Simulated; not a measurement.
**C (P6_3/mmc)**

These are results of an electronic-structure code, DFT PBE, scalar-relativistic, plane waves, PAW, not measurements.

Settings: cutoff 420 eV, Γ-centred mesh 18×18×6 on the computed 4-atom cell, Gaussian smearing of 0.10 eV; no spin polarisation.

The structure is relaxed at this level of theory with its symmetry kept.

```cif
data_structure
_symmetry_space_group_name_H-M 'P6_3/mmc'
_symmetry_Int_Tables_number 194
_cell_length_a 2.4665
_cell_length_b 2.4665
_cell_length_c 8.5128
_cell_angle_alpha 90.000
_cell_angle_beta 90.000
_cell_angle_gamma 120.000
_cell_volume 44.85
loop_
_atom_site_label
_atom_site_type_symbol
_atom_site_symmetry_multiplicity
_atom_site_Wyckoff_symbol
_atom_site_fract_x
_atom_site_fract_y
_atom_site_fract_z
_atom_site_occupancy
C1 C 2 b 0.00000 0.00000 0.75000 1
C2 C 2 d 0.33333 0.66667 0.75000 1
```

(1) Formation energy from the elements' standard states (uncorrected)?

(2) Kohn–Sham band gap?

(3) Density of states at the Fermi level?

(4) Löwdin character within 0.5 eV of the Fermi level?

Each cell of C holds layers, and where no dispersion correction was added their binding is poorly described.

Results:

(1) +0.001 eV/atom.

(2) zero, with almost no states at the Fermi level.

(3) 0.00 states/eV per cell (so small that it hangs on the mesh: a semimetal, or crossings between mesh points).

(4) C 2p 99 %.

Time and hardware: 7 of the runs behind this (inputs of 4 atoms) took 2.5 to 39 s of wall time each (median 29 s), on one thread of Arm Neoverse V1 (where recorded). For example: PBE cell relaxation, 11 s; PBE fixed-volume relaxation (4 runs), 22 to 33 s each; PBE single point, 39 s. This isn't a like-for-like benchmark. Some hosts were shared with other jobs. The program was a development build.
